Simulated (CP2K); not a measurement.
The system is ZnPt.

```
CELL_PARAMETERS angstrom
2.86400 0.00000 0.00000
0.00000 2.86400 0.00000
0.00000 0.00000 3.51000
ATOMIC_POSITIONS crystal
Pt 0.00000 0.00000 0.00000
Zn 0.50000 0.50000 0.50000
```

Base run:

* Program: CP2K 2026.2
* Functional: PBE
* Potentials or basis: POTENTIAL_UZH Pt GTH-PBE-q18, Zn GTH-PBE-q12; ccGRB-D basis
* Density cutoff: 7483 eV
* k mesh: 9 × 9 × 8
* Occupations: fermi-dirac, width 0.05 eV
* Spin: no spin polarisation

Its results: band gap on the k mesh none (metal or under the smearing width); pressure 6.6 GPa.

The run is repeated on the same cell with these changes: potentials or basis from POTENTIAL_UZH Pt GTH-PBE-q18, Zn GTH-PBE-q12; ccGRB-D basis to POTENTIAL_UZH Pt GTH-PBE-q18, Zn GTH-PBE-q12; TZVP-MOLOPT-PBE-GTH basis; basis sets from Pt ccGRB-D-q18, Zn ccGRB-D-q12 to Pt TZVP-MOLOPT-PBE-GTH-q18, Zn TZVP-MOLOPT-PBE-GTH-q12. What comes out?

Band gap on the k mesh none (metal or under the smearing width); pressure 3.2 GPa.

Caveats: the basis of atomic orbitals isn't converged, which shifts pressures, moduli and gaps.

Of two timed runs behind this (inputs of 2 atoms), the shorter took 37 s of wall time and the longer 1.9 min, on one thread of Arm Neoverse V2. Launch command: `OMP_NUM_THREADS=1 cp2k.psmp -i znpt_charges.inp -o znpt_charges.out`. The hosts were shared with other jobs.
